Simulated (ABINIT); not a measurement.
# Zr (Im-3m) in ABINIT: notebook, part 2 of 2

ABINIT 10.8.3 (patched build). The steps go on from the part before.

## Step 4: Equation of state, BLYP

Input file run.abi:

```
ndtset 7
getwfk -1
scalecart1 3*0.9795861087
scalecart2 3*0.9864848297
scalecart3 3*0.9932883884
scalecart4 3*1.0000000000
scalecart5 3*1.0066227096
scalecart6 3*1.0131594038
scalecart7 3*1.0196128224

pp_dirpath "./"
pseudos "Zr.GGA_PBE-JTH.xml"

acell 3.1350119617 3.1350119617 3.1350119617 Angstrom
rprim
    -0.5773502692     0.5773502692     0.5773502692
     0.5773502692    -0.5773502692     0.5773502692
     0.5773502692     0.5773502692    -0.5773502692
ntypat 1
znucl 40
natom 1
typat 1
xred
     0.0000000000     0.0000000000     0.0000000000

ecut 20.0
pawecutdg 40.0
pawxcdev 0

kptopt 1
ngkpt 10 10 10
nshiftk 1
shiftk 0.0 0.0 0.0

ixc -106131

nband 10
occopt 3
tsmear 0.05 eV

nstep 100
tolvrs 1.0e-9

iomode 3
prtwf 1
prtden 0
prteig 0
prtebands 0
enunit 2
```

Potentials or basis: JTH PAW PBE v2.0.

Run with:

```
abinit run.abi > log 2>&1
```

run.abo:

```text
.Version 10.8.3 of ABINIT
 DATASET    1 : space group Im -3 m (#229); Bravais cI (body-center cubic)
================================================================================
 Values of the parameters that define the memory need for DATASET  1.
     intxc =       0    ionmov =       0      iscf =      17    lmnmax =      18
     lnmax =       6     mgfft =      24  mpssoang =       3    mqgrid =    3001
     natom =       1  nloc_mem =       2    nspden =       1   nspinor =       1
    nsppol =       1      nsym =      48    n1xccc =       1    ntypat =       1
    occopt =       3   xclevel =       2
       mpw =         656          nfft =       13824          nkpt =          47
 PAW method is used; the additional fine FFT grid is defined by:
   mgfftf=        36    nfftf =     46656
================================================================================
================================================================================
[... 71 lines left out ...]
 DATASET    7 : space group Im -3 m (#229); Bravais cI (body-center cubic)
================================================================================
 Values of the parameters that define the memory need for DATASET  7.
     intxc =       0    ionmov =       0      iscf =      17    lmnmax =      18
     lnmax =       6     mgfft =      27  mpssoang =       3    mqgrid =    3001
     natom =       1  nloc_mem =       2    nspden =       1   nspinor =       1
    nsppol =       1      nsym =      48    n1xccc =       1    ntypat =       1
    occopt =       3   xclevel =       2
       mpw =         733          nfft =       19683          nkpt =          47
 PAW method is used; the additional fine FFT grid is defined by:
   mgfftf=        36    nfftf =     46656
================================================================================
================================================================================

--------------------------------------------------------------------------------
------------- Echo of variables that govern the present computation ------------
--------------------------------------------------------------------------------
 -outvars: echo values of preprocessed input variables --------
            acell      5.9243140091E+00  5.9243140091E+00  5.9243140091E+00 Bohr
              amu      9.12240000E+01
             ecut      2.00000000E+01 Hartree
           enunit           2
           getwfk          -1
              ixc     -106131
           jdtset        1    2    3    4    5    6    7
         kptrlatt       10    0    0      0   10    0      0    0   10
          kptrlen1     5.80337571E+01
          kptrlen2     5.84424590E+01
          kptrlen3     5.88455231E+01
          kptrlen4     5.92431401E+01
          kptrlen5     5.96354902E+01
          kptrlen6     6.00227445E+01
          kptrlen7     6.04050653E+01
            natom           1
            nband          10
           ndtset           7
            ngfft1         24      24      24
            ngfft2         24      24      24
            ngfft3         24      24      24
            ngfft4         24      24      24
            ngfft5         27      27      27
            ngfft6         27      27      27
            ngfft7         27      27      27
          ngfftdg          36      36      36
             nkpt          47
            nstep         100
             nsym          48
           ntypat           1
           occopt           3
        pawecutdg      4.00000000E+01 Hartree
         pawxcdev           0
           prtden           0
        prtebands           0
           prteig           0
            rprim1    -5.6556430356E-01  5.6556430356E-01  5.6556430356E-01
                       5.6556430356E-01 -5.6556430356E-01  5.6556430356E-01
                       5.6556430356E-01  5.6556430356E-01 -5.6556430356E-01
            rprim2    -5.6954728199E-01  5.6954728199E-01  5.6954728199E-01
                       5.6954728199E-01 -5.6954728199E-01  5.6954728199E-01
                       5.6954728199E-01  5.6954728199E-01 -5.6954728199E-01
            rprim3    -5.7347531844E-01  5.7347531844E-01  5.7347531844E-01
                       5.7347531844E-01 -5.7347531844E-01  5.7347531844E-01
                       5.7347531844E-01  5.7347531844E-01 -5.7347531844E-01
            rprim4    -5.7735026920E-01  5.7735026920E-01  5.7735026920E-01
                       5.7735026920E-01 -5.7735026920E-01  5.7735026920E-01
                       5.7735026920E-01  5.7735026920E-01 -5.7735026920E-01
            rprim5    -5.8117389237E-01  5.8117389237E-01  5.8117389237E-01
                       5.8117389237E-01 -5.8117389237E-01  5.8117389237E-01
                       5.8117389237E-01  5.8117389237E-01 -5.8117389237E-01
            rprim6    -5.8494785453E-01  5.8494785453E-01  5.8494785453E-01
                       5.8494785453E-01 -5.8494785453E-01  5.8494785453E-01
                       5.8494785453E-01  5.8494785453E-01 -5.8494785453E-01
            rprim7    -5.8867373749E-01  5.8867373749E-01  5.8867373749E-01
                       5.8867373749E-01 -5.8867373749E-01  5.8867373749E-01
                       5.8867373749E-01  5.8867373749E-01 -5.8867373749E-01
          spgroup         229
           tolvrs      1.00000000E-09
           tsmear      1.83746611E-03 Hartree
            typat      1
           useylm           1
            znucl       40.00000

================================================================================

 chkinp: Checking input parameters for consistency, jdtset=   1.

 chkinp: Checking input parameters for consistency, jdtset=   2.
[... 36 lines left out ...]
 getcut: wavevector=  0.0000  0.0000  0.0000  ngfft=  36  36  36
         ecut(hartree)=     40.000   => boxcut(ratio)=   2.17885

--- Pseudopotential description ------------------------------------------------
- pspini: atom type   1  psp file is ./Zr.GGA_PBE-JTH.xml
 Pseudopotential format is: paw10
 basis_size (lnmax)=  6 (lmn_size= 18), orbitals=   0   0   1   1   2   2
 Spheres core radius: rc_sph= 2.22030268
 Shapefunction is BESSEL type: shapef(r,l)=aa(1,l)*jl(q(1,l)*r)+aa(2,l)*jl(q(2,l)*r)
 Radius for shape functions =  2.22030268
 Compensation charge density is not taken into account in XC energy/potential

   1.87192961E+02                                ecore*ucvol(ha*bohr**3)
--------------------------------------------------------------------------------

================================================================================

--- !BeginCycle
iteration_state: {dtset: 1, }
solver: {iscf: 17, nstep: 100, nline: 4, wfoptalg: 10, }
tolerances: {tolvrs: 1.00E-09, }
...
[... 1203 lines left out ...]
-Cartesian components of stress tensor (GPa)         [Pressure= -4.9769E+00 GPa]
- sigma(1 1)=  4.97687050E+00  sigma(3 2)=  0.00000000E+00
- sigma(2 2)=  4.97687050E+00  sigma(3 1)=  0.00000000E+00
- sigma(3 3)=  4.97687050E+00  sigma(2 1)=  0.00000000E+00

== END DATASET(S) ==============================================================
================================================================================

 -outvars: echo values of variables after computation  --------
            acell      5.9243140091E+00  5.9243140091E+00  5.9243140091E+00 Bohr
           etotal1    -4.7467082518E+01
           etotal2    -4.7467511392E+01
           etotal3    -4.7467725861E+01
           etotal4    -4.7467745687E+01
           etotal5    -4.7467592972E+01
           etotal6    -4.7467281470E+01
           etotal7    -4.7466824381E+01
            fcart1    -0.0000000000E+00 -0.0000000000E+00 -0.0000000000E+00
            fcart2    -0.0000000000E+00 -0.0000000000E+00 -0.0000000000E+00
            fcart3    -0.0000000000E+00 -0.0000000000E+00 -0.0000000000E+00
            fcart4    -0.0000000000E+00 -0.0000000000E+00 -0.0000000000E+00
            fcart5    -0.0000000000E+00 -0.0000000000E+00 -0.0000000000E+00
            fcart6    -0.0000000000E+00 -0.0000000000E+00 -0.0000000000E+00
            fcart7    -0.0000000000E+00 -0.0000000000E+00 -0.0000000000E+00
            rprim1    -5.6556430356E-01  5.6556430356E-01  5.6556430356E-01
                       5.6556430356E-01 -5.6556430356E-01  5.6556430356E-01
                       5.6556430356E-01  5.6556430356E-01 -5.6556430356E-01
[... 17 lines left out ...]
                       5.8867373749E-01  5.8867373749E-01 -5.8867373749E-01
           strten1    -1.6431301890E-04 -1.6431301890E-04 -1.6431301890E-04
                       0.0000000000E+00  0.0000000000E+00  0.0000000000E+00
           strten2    -9.4319738249E-05 -9.4319738249E-05 -9.4319738249E-05
                       0.0000000000E+00  0.0000000000E+00  0.0000000000E+00
           strten3    -3.0714605424E-05 -3.0714605424E-05 -3.0714605424E-05
                       0.0000000000E+00  0.0000000000E+00  0.0000000000E+00
           strten4     2.6640661904E-05  2.6640661904E-05  2.6640661904E-05
                       0.0000000000E+00  0.0000000000E+00  0.0000000000E+00
           strten5     7.8495734525E-05  7.8495734525E-05  7.8495734525E-05
                       0.0000000000E+00  0.0000000000E+00  0.0000000000E+00
           strten6     1.2578531571E-04  1.2578531571E-04  1.2578531571E-04
                       0.0000000000E+00  0.0000000000E+00  0.0000000000E+00
           strten7     1.6916039016E-04  1.6916039016E-04  1.6916039016E-04
                       0.0000000000E+00  0.0000000000E+00  0.0000000000E+00
 Calculation completed.
```

What came out:

```yaml
Equilibrium_volume: 23.53 Å³/atom
Bulk_modulus: 83 GPa
Pressure_derivative_of_the_bulk_modulus: 3.9
```

Energy against volume, from the lowest point:
| volume (Å³/atom) | energy (meV/atom) |
| --- | --- |
| 22.296 | 18.05 |
| 22.770 | 6.38 |
| 23.245 | 0.54 |
| 23.719 | 0.00 |
| 24.193 | 4.16 |
| 24.668 | 12.63 |
| 25.142 | 25.07 |

Caveat: pressures at fixed basis lie under the slope of the energies; the PAW data sets were made with another functional, which shifts forces and pressure a little.
